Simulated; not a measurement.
A crystal relaxed with r2SCAN has space group P-4m2 (No. 115) and a = 4.156 Å, c = 5.914 Å.

```csv
atom,site,x,y,z
Xx,1d,0.0000,0.0000,0.5000
Ga,1b,0.5000,0.5000,0.0000
As,2g,0.5000,0.0000,0.7699
```

r2SCAN gives a direct gap of 0.30 eV at Γ. With HSE06 the gap is 0.66 eV and direct, at Γ. With PBE the gap closes, the bands meeting at Γ. Meshes: r2SCAN 6×6×4, HSE06 4×4×4, PBE 6×6×4.

Question: Which element is Xx?
A. Tl
B. In
C. Al
D. B

Answer: B. Xx is In: a 4-atom cell of InGaAs2 (P-4m2) from a materials database. Around In lie 4 As at 2.62 Å; around Ga lie 4 As at 2.48 Å; around As lie 2 Ga at 2.48 Å and 2 In at 2.62 Å.

Calculated for a static, non-magnetic cell.

Spin-orbit coupling is left out, which matters wherever the heavy atoms make up the band edges.

The meshes of the hybrids are coarse, so their gaps aren't converged to the digits shown.

Time and hardware: 6 timed runs behind this (inputs of 4 atoms) needed 6.3 s to 2.2 min of wall time each (median 16 s), on 2 threads of Arm Neoverse V1. The hosts were shared, and the program was a development build.
